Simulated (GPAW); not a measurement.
# TbZn (Pm-3m) in GPAW: convergence with smearing width (eV)

Aim: find how far smearing width (eV) must go before the results for TbZn settle, at PBE. This setting moves, with any that are tied to it; all else stays.

Program: GPAW 26.7.0. These are calculated values, not measurements. Logs are shortened: lines on timing, memory, paths and dates and some standing lists are left out, and cuts for length are marked. The log counts tension as positive stress, the text compression.

**1. Starting point**

Symmetry: Pm-3m, No. 221, cubic system. The conventional cell has a = 3.566 Å, b = 3.566 Å, c = 3.566 Å, α = 90.00°, β = 90.00°, γ = 90.00°. Tb (site symmetry m-3m) has 8 Zn at 3.09 Å as nearest neighbours. Zn (site symmetry m-3m) is surrounded by 8 Tb at 3.09 Å.

**2. With smearing width (eV) 0.5**

run.py reads:

```python
from ase.dft.bandgap import bandgap
from ase.io import read, write
from ase.units import GPa
from gpaw import GPAW, PW

atoms = read('TbZn.xyz')
atoms.set_initial_magnetic_moments([6.0, 0.0])

calc = GPAW(mode=PW(800),
            xc='PBE',
            kpts={'size': (6, 6, 6), 'gamma': True},
            occupations={'name': 'methfessel-paxton', 'width': 0.5, 'order': 1},
            nbands=30,
            convergence={'density': 1e-05, 'energy': 1e-05},
            maxiter=100,
            txt='gpaw.txt')
atoms.calc = calc
energy = atoms.get_potential_energy()
forces = atoms.get_forces()
stress = atoms.get_stress()
calc.write('gs.gpw')
write('result.traj', atoms)
print(f'Energy: {energy:.6f} eV')
print('Forces (eV/A):')
print(forces.round(4))
print('Stress (GPa):', (stress / GPa).round(3))
print('Moments:', calc.get_magnetic_moments().round(3))
print('Fermi level:', round(calc.get_fermi_level(), 4), 'eV')
print(f'Gap: {bandgap(calc)[0]:.4f} eV, direct: {bandgap(calc, direct=True)[0]:.4f} eV')
```

TbZn.xyz reads:

```xyz
2
Lattice="3.5660000000 0.0000000000 0.0000000000 0.0000000000 3.5660000000 0.0000000000 0.0000000000 0.0000000000 3.5660000000" Properties=species:S:1:pos:R:3 pbc="T T T"
Tb     0.0000000000      0.0000000000      0.0000000000
Zn     1.7830000000      1.7830000000      1.7830000000
```

Potentials or basis: GPAW PAW data sets (gpaw-data 1.2.1), pw.

The run is started by

```
$ OMP_NUM_THREADS=1 python run.py
```

gpaw.txt:

```text
__  _  _
 | _ |_)|_||  |
 |__||  | ||/\| - 26.7.0

Input parameters:
  mode=PW(ecut=800.0),
  convergence={'density': 1e-05, 'energy': 1e-05},
  kpts=MonkhorstPack(size=(6, 6, 6), gamma=True),
  maxiter=100,
  nbands=30,
  occupations=Occupations(name='methfessel-paxton', width=0.5, order=1),
  xc=XC(name='PBE')

Diagonalizing LCAO Hamiltonian
Converting LCAO to pw mode
   .--------.
  /|        |
 * |        |
 | |   Zn   |
 | .--------.
 |/        /
 Tb-------*

Atoms  # Å, Bohr magnetons
|   | symbol |        x |        y |        z |    initial magnetic moments |
|---|--------|----------|----------|----------|-----------------------------|
| 0 |     Tb | 0.000000 | 0.000000 | 0.000000 | ( 0.0000,  0.0000,  6.0000) |
| 1 |     Zn | 1.783000 | 1.783000 | 1.783000 | ( 0.0000,  0.0000,  0.0000) |

Unit cell  # Å
| periodic |        x |        y |        z |  lengths |    angles |
|----------|----------|----------|----------|----------|-----------|
|      yes | 3.566000 | 0.000000 | 0.000000 | 3.566000 | 90.000000 |
|      yes | 0.000000 | 3.566000 | 0.000000 | 3.566000 | 90.000000 |
|      yes | 0.000000 | 0.000000 | 3.566000 | 3.566000 | 90.000000 |

Number of symmetries: 48
Symmetry operations  # r_c * U_cc + t_c -> r_c
|    | kind |            matrix            |
|----|------|------------------------------|
|  0 |  E   |  1, 0, 0,  0, 1, 0,  0, 0, 1 |
|  1 |  σ   |  1, 0, 0,  0, 1, 0,  0, 0,-1 |
|  2 |  σ   |  1, 0, 0,  0, 0, 1,  0, 1, 0 |
|  3 |  C4  |  1, 0, 0,  0, 0, 1,  0,-1, 0 |
|  4 |  C4  |  1, 0, 0,  0, 0,-1,  0, 1, 0 |
|  5 |  σ   |  1, 0, 0,  0, 0,-1,  0,-1, 0 |
|  6 |  σ   |  1, 0, 0,  0,-1, 0,  0, 0, 1 |
|  7 |  C2  |  1, 0, 0,  0,-1, 0,  0, 0,-1 |
|  8 |  σ   |  0, 1, 0,  1, 0, 0,  0, 0, 1 |
|  9 |  C2  |  0, 1, 0,  1, 0, 0,  0, 0,-1 |
| 10 |  C3  |  0, 1, 0,  0, 0, 1,  1, 0, 0 |
| 11 |  S6  |  0, 1, 0,  0, 0, 1, -1, 0, 0 |
| 12 |  S6  |  0, 1, 0,  0, 0,-1,  1, 0, 0 |
| 13 |  C3  |  0, 1, 0,  0, 0,-1, -1, 0, 0 |
| 14 |  C4  |  0, 1, 0, -1, 0, 0,  0, 0, 1 |
| 15 |  S4  |  0, 1, 0, -1, 0, 0,  0, 0,-1 |
| 16 |  C3  |  0, 0, 1,  1, 0, 0,  0, 1, 0 |
| 17 |  S6  |  0, 0, 1,  1, 0, 0,  0,-1, 0 |
| 18 |  σ   |  0, 0, 1,  0, 1, 0,  1, 0, 0 |
| 19 |  C4  |  0, 0, 1,  0, 1, 0, -1, 0, 0 |
| 20 |  C2  |  0, 0, 1,  0,-1, 0,  1, 0, 0 |
| 21 |  S4  |  0, 0, 1,  0,-1, 0, -1, 0, 0 |
| 22 |  S6  |  0, 0, 1, -1, 0, 0,  0, 1, 0 |
| 23 |  C3  |  0, 0, 1, -1, 0, 0,  0,-1, 0 |
| 24 |  S6  |  0, 0,-1,  1, 0, 0,  0, 1, 0 |
| 25 |  C3  |  0, 0,-1,  1, 0, 0,  0,-1, 0 |
| 26 |  C4  |  0, 0,-1,  0, 1, 0,  1, 0, 0 |
| 27 |  σ   |  0, 0,-1,  0, 1, 0, -1, 0, 0 |
| 28 |  S4  |  0, 0,-1,  0,-1, 0,  1, 0, 0 |
| 29 |  C2  |  0, 0,-1,  0,-1, 0, -1, 0, 0 |
| 30 |  C3  |  0, 0,-1, -1, 0, 0,  0, 1, 0 |
| 31 |  S6  |  0, 0,-1, -1, 0, 0,  0,-1, 0 |
| 32 |  C4  |  0,-1, 0,  1, 0, 0,  0, 0, 1 |
| 33 |  S4  |  0,-1, 0,  1, 0, 0,  0, 0,-1 |
| 34 |  S6  |  0,-1, 0,  0, 0, 1,  1, 0, 0 |
| 35 |  C3  |  0,-1, 0,  0, 0, 1, -1, 0, 0 |
| 36 |  C3  |  0,-1, 0,  0, 0,-1,  1, 0, 0 |
| 37 |  S6  |  0,-1, 0,  0, 0,-1, -1, 0, 0 |
| 38 |  σ   |  0,-1, 0, -1, 0, 0,  0, 0, 1 |
| 39 |  C2  |  0,-1, 0, -1, 0, 0,  0, 0,-1 |
[... 113 lines left out ...]
  niter=2

density mixing:
  MSR1-Mixer
  Pratt-step length: 0.05
  Maximum mixing coefficient: 0.75
  Old densities: 10
  SVD Regularization: 0.005
  Good broyden scale: 1.0
  Trust region scale: 1.0
  Backstep threshold: 4.0
  History deletion threshold: 6.0
  Fourier metric: weight=20.0, sigma=0.015

occupation numbers:
  Methfessel-Paxton:
    width: 0.5000  # eV
    order: 1

poisson solver:
  ecut: 6400.0  # eV

xc functional:
  name: PBE with 2 nearest neighbor stencil

convergence criteria:
- Maximum integral of absolute [dens]ity change: 1e-05 electrons / valence electron
- Maximum [total energy] change in last 3 cyles: 1e-05 eV / valence electron
- Maximum integral of absolute [eigenst]ate change: 4e-08 eV^2 / valence electron
maximum number of iterations: 100

SCF iterations
|iter     | |      energy | eigst |  dens |  magmom |
|---------|-|-------------|-------|-------|---------|
|iter:   1| |  -15.660913 | +0.01 |       |  +5.8352|
|iter:   2| |   -9.533031 | -1.20 | -0.58 |  +5.6987|
|iter:   3| |   -9.416078 | -2.44 | -1.27 |  +5.6879|
|iter:   4| |   -9.394476 | -2.21 | -1.22 |  +5.7896|
|iter:   5| |   -9.326919 | -2.46 | -1.38 |  +5.8560|
|iter:   6| |   -9.344383 | -2.51 | -1.57 |  +5.9633|
|iter:   7| |   -9.347986 | -3.18 | -1.82 |  +6.0670|
|iter:   8| |   -9.347825 | -3.89 | -2.42 |  +6.0723|
|iter:   9| |   -9.348099c| -5.36 | -2.74 |  +6.0711|
|iter:  10| |   -9.348312 | -5.67 | -3.01 |  +6.0697|
|iter:  11| |   -9.348419 | -6.33 | -3.37 |  +6.0692|
|iter:  12| |   -9.348411c| -6.51 | -3.40 |  +6.0692|
|iter:  13| |   -9.348348c| -7.07 | -3.63 |  +6.0697|
|iter:  14| |   -9.348332c| -7.97c| -4.33 |  +6.0701|
|iter:  15| |   -9.348347c| -7.53c| -4.72 |  +6.0702|
|iter:  16| |   -9.348340c| -8.59c| -4.71 |  +6.0705|
|iter:  17| |   -9.348343c| -9.06c| -5.26c|  +6.0706|

Converged in 17 steps
Energy contributions relative to reference atoms: (reference = -367476.573270)

Energy contributions:
  Kinetic:         -58.122452
  Coulomb:          53.425136
  Zero:              1.463614
  External:          0.000000
  Xc:               -5.971301
  Entropy:          -0.215010
  Spinorbit:         0.000000
  ----------------------------
  Free energy:      -9.420013
  Extrapolated:     -9.348343

dipole moment: (-19.339059, -19.339059, -19.339059)  # |e|*Ang

Total magnetic moment: (0.000000, 0.000000, 6.070581)

Local magnetic moments
|        x |        y |        z |
|----------|----------|----------|
| 0.000000 | 0.000000 | 5.771666 |  # Tb   0
| 0.000000 | 0.000000 | 0.000117 |  # Zn   1

Fermi level: 8.284
Eigenvalues  # (at kpt = [0.000, 0.000, 0.000])
| band index |      eig [eV] | occ [0-1] |      eig [eV] | occ [0-1] |
|------------|---------------|-----------|---------------|-----------|
|          0 |       -37.835 |     1.000 |       -35.227 |     1.000 |
|        ... |               |           |               |           |
|          7 |         1.353 |     1.000 |         1.354 |     1.000 |
|          8 |         1.353 |     1.000 |         1.354 |     1.000 |
|          9 |         1.353 |     1.000 |         1.354 |     1.000 |
|         10 |         4.152 |     1.000 |         8.471 |     0.207 |
|         11 |         4.152 |     1.000 |         8.471 |     0.207 |
|         12 |         4.152 |     1.000 |         8.471 |     0.207 |
|         13 |         4.155 |     1.000 |         8.482 |     0.193 |
|         14 |         4.155 |     1.000 |         8.482 |     0.193 |
|         15 |         4.155 |     1.000 |         8.482 |     0.193 |
|         16 |         4.232 |     1.000 |         8.569 |     0.094 |
|         17 |         8.051 |     0.852 |         8.796 |    -0.027 |
|         18 |         8.051 |     0.852 |         8.796 |    -0.027 |
|         19 |        13.002 |    -0.000 |        13.569 |    -0.000 |
|         20 |        13.002 |    -0.000 |        13.569 |    -0.000 |
|         21 |        13.002 |    -0.000 |        13.569 |    -0.000 |
|        ... |               |           |               |           |
|         29 |        22.856 |     0.000 |        23.333 |     0.000 |

No gap
No difference between direct/indirect transitions

Forces  # eV/Ang
|        x |        y |        z |
|----------|----------|----------|
|  0.00000 |  0.00000 |  0.00000 |  # Tb   0
| -0.00000 | -0.00000 | -0.00000 |  # Zn   1

Stress tensor  # eV/Ang^3
|         x |         y |         z |
|-----------|-----------|-----------|
| -0.010863 | -0.000000 |  0.000000 |
| -0.000000 | -0.010863 |  0.000000 |
|  0.000000 |  0.000000 | -0.010863 |

# Writing to gs.gpw (mode='')
```

stdout:

```text
Energy: -9.348343 eV
Forces (eV/A):
[[ 0.  0.  0.]
 [-0. -0. -0.]]
Stress (GPa): [-1.74 -1.74 -1.74  0.    0.   -0.  ]
Moments: [5.772 0.   ]
Fermi level: 8.2841 eV
Gap: 0.0000 eV, direct: 0.0000 eV
```

Wall time 67 s (1 thread of Arm Neoverse V2, shared host); peak memory 0.23 GiB.

What came out:

* Free energy: -9.4200 eV
* Pressure: 1.7 GPa
* Band gap on the k mesh: none (metal or under the smearing width)
* Net moment: 6.07 μB per cell
* Site moments: Tb +5.77; Zn +0.00 μB

**3. With smearing width (eV) 0.3**

run.py: that of step 2 with these lines changed.

```diff
@@ -11,3 +11,3 @@
             kpts={'size': (6, 6, 6), 'gamma': True},
-            occupations={'name': 'methfessel-paxton', 'width': 0.5, 'order': 1},
+            occupations={'name': 'methfessel-paxton', 'width': 0.3, 'order': 1},
             nbands=30,
```

TbZn.xyz is that of step 2.

Potentials or basis: GPAW PAW data sets (gpaw-data 1.2.1), pw.

The run is started by

```
$ OMP_NUM_THREADS=1 python run.py
```

Run time: 68 s. Hardware: 1 thread of Arm Neoverse V2, shared host; peak memory 0.23 GiB.

Results:

* Free energy: -9.3442 eV
* Pressure: 1.4 GPa
* Band gap on the k mesh: none (metal or under the smearing width)
* Net moment: 6.07 μB per cell
* Site moments: Tb +5.78; Zn -0.00 μB

**4. With smearing width (eV) 0.2**

run.py: that of step 3 with these lines changed.

```diff
@@ -11,3 +11,3 @@
             kpts={'size': (6, 6, 6), 'gamma': True},
-            occupations={'name': 'methfessel-paxton', 'width': 0.3, 'order': 1},
+            occupations={'name': 'methfessel-paxton', 'width': 0.2, 'order': 1},
             nbands=30,
```

TbZn.xyz is that of step 3.

The run is started by

```
$ OMP_NUM_THREADS=1 python run.py
```

It took 68 s on 1 thread of Arm Neoverse V2, shared host; peak memory 0.23 GiB.

Results (log left out):

```
Free energy            : -9.3189 eV
Pressure               : 1.2 GPa
Band gap on the k mesh : none (metal or under the smearing width)
Net moment             : 6.06 μB per cell
Site moments           : Tb +5.79; Zn -0.01 μB
```

**5. With smearing width (eV) 0.15**

run.py: that of step 4 with these lines changed.

```diff
@@ -11,3 +11,3 @@
             kpts={'size': (6, 6, 6), 'gamma': True},
-            occupations={'name': 'methfessel-paxton', 'width': 0.2, 'order': 1},
+            occupations={'name': 'methfessel-paxton', 'width': 0.15, 'order': 1},
             nbands=30,
```

TbZn.xyz is that of step 4.

The run is started by

```
$ OMP_NUM_THREADS=1 python run.py
```

Wall time 72 s (1 thread of Arm Neoverse V2, shared host); peak memory 0.23 GiB.

The run converged. Its results:

| Item | Value |
| --- | --- |
| Free energy | -9.3121 eV |
| Pressure | 1.1 GPa |
| Band gap on the k mesh | none (metal or under the smearing width) |
| Net moment | 6.06 μB per cell |
| Site moments | Tb +5.79; Zn -0.01 μB |

**6. With smearing width (eV) 0.1**

run.py: that of step 5 with these lines changed.

```diff
@@ -11,3 +11,3 @@
             kpts={'size': (6, 6, 6), 'gamma': True},
-            occupations={'name': 'methfessel-paxton', 'width': 0.15, 'order': 1},
+            occupations={'name': 'methfessel-paxton', 'width': 0.1, 'order': 1},
             nbands=30,
```

TbZn.xyz is that of step 5.

Potentials or basis: GPAW PAW data sets (gpaw-data 1.2.1), pw.

The run is started by

```
$ OMP_NUM_THREADS=1 python run.py
```

It took 76 s on 1 thread of Arm Neoverse V2, shared host; peak memory 0.23 GiB.

Results (log left out):

```
Free energy            : -9.3125 eV
Pressure               : 1.0 GPa
Band gap on the k mesh : none (metal or under the smearing width)
Net moment             : 6.08 μB per cell
Site moments           : Tb +5.80; Zn -0.01 μB
```

**7. With smearing width (eV) 0.05**

run.py: that of step 6 with these lines changed.

```diff
@@ -11,3 +11,3 @@
             kpts={'size': (6, 6, 6), 'gamma': True},
-            occupations={'name': 'methfessel-paxton', 'width': 0.1, 'order': 1},
+            occupations={'name': 'methfessel-paxton', 'width': 0.05, 'order': 1},
             nbands=30,
```

TbZn.xyz is that of step 6.

The run is started by

```
$ OMP_NUM_THREADS=1 python run.py
```

Wall time 65 s (1 thread of Arm Neoverse V2, shared host); peak memory 0.23 GiB.

Results (log left out):

* Free energy: -9.3167 eV
* Pressure: 1.0 GPa
* Band gap on the k mesh: none (metal or under the smearing width)
* Net moment: 6.07 μB per cell
* Site moments: Tb +5.80; Zn -0.01 μB

**8. With smearing width (eV) 0.025**

run.py: that of step 7 with these lines changed.

```diff
@@ -11,3 +11,3 @@
             kpts={'size': (6, 6, 6), 'gamma': True},
-            occupations={'name': 'methfessel-paxton', 'width': 0.05, 'order': 1},
+            occupations={'name': 'methfessel-paxton', 'width': 0.025, 'order': 1},
             nbands=30,
```

TbZn.xyz is that of step 7.

The run is started by

```
$ OMP_NUM_THREADS=1 python run.py
```

It took 70 s on 1 thread of Arm Neoverse V2, shared host; peak memory 0.23 GiB.

It converged, with:

* Free energy: -9.3173 eV
* Pressure: 1.0 GPa
* Band gap on the k mesh: none (metal or under the smearing width)
* Net moment: 6.06 μB per cell
* Site moments: Tb +5.80; Zn -0.01 μB

**9. With smearing width (eV) 0.01**

run.py: that of step 8 with these lines changed.

```diff
@@ -11,3 +11,3 @@
             kpts={'size': (6, 6, 6), 'gamma': True},
-            occupations={'name': 'methfessel-paxton', 'width': 0.025, 'order': 1},
+            occupations={'name': 'methfessel-paxton', 'width': 0.01, 'order': 1},
             nbands=30,
```

TbZn.xyz is that of step 8.

Potentials or basis: GPAW PAW data sets (gpaw-data 1.2.1), pw.

The run is started by

```
$ OMP_NUM_THREADS=1 python run.py
```

Run time: 81 s. Hardware: 1 thread of Arm Neoverse V2, shared host; peak memory 0.23 GiB.

Results (log left out):

* Free energy: -9.3170 eV
* Pressure: 1.0 GPa
* Band gap on the k mesh: none (metal or under the smearing width)
* Net moment: 6.07 μB per cell
* Site moments: Tb +5.80; Zn -0.01 μB

**10. The series at a glance**

```csv
smearing width (eV),"energy less the tightest run, at zero smearing (meV/atom)",pressure (GPa),largest site moment (μB),SCF cycles,CPU time (s),peak memory (GiB)
0.5,-15.71,1.74,5.77,17,67,0.23
0.3,1.76,1.42,5.78,17,68,0.23
0.2,5.27,1.23,5.79,17,68,0.23
0.15,4.23,1.12,5.79,19,72,0.23
0.1,0.94,1.04,5.80,19,76,0.23
0.05,-0.39,0.99,5.80,17,65,0.23
0.025,-0.16,1.01,5.80,19,70,0.23
0.01,0.00,1.03,5.80,21,81,0.23
```

Against the tightest run, the energy stays within 1 meV/atom from 0.1 on; the pressure stays within 0.1 GPa from 0.15 on; the largest site moment stays within 0.02 μB from 0.3 on. Narrower smearing needs a denser k mesh, so at a fixed mesh the narrowest width isn't the most accurate. The tightest run that finished is the yardstick and may itself not be fully converged.

Caveats: one-centre terms of the f shell are cut off; the magnetic or orbital state may not be the lowest; this smearing can pin the Fermi level at a band edge; spin-orbit coupling is left out, which moves the levels of the heavy elements; without U or exact exchange the f levels are misplaced, which can close gaps and shift moments and volumes.
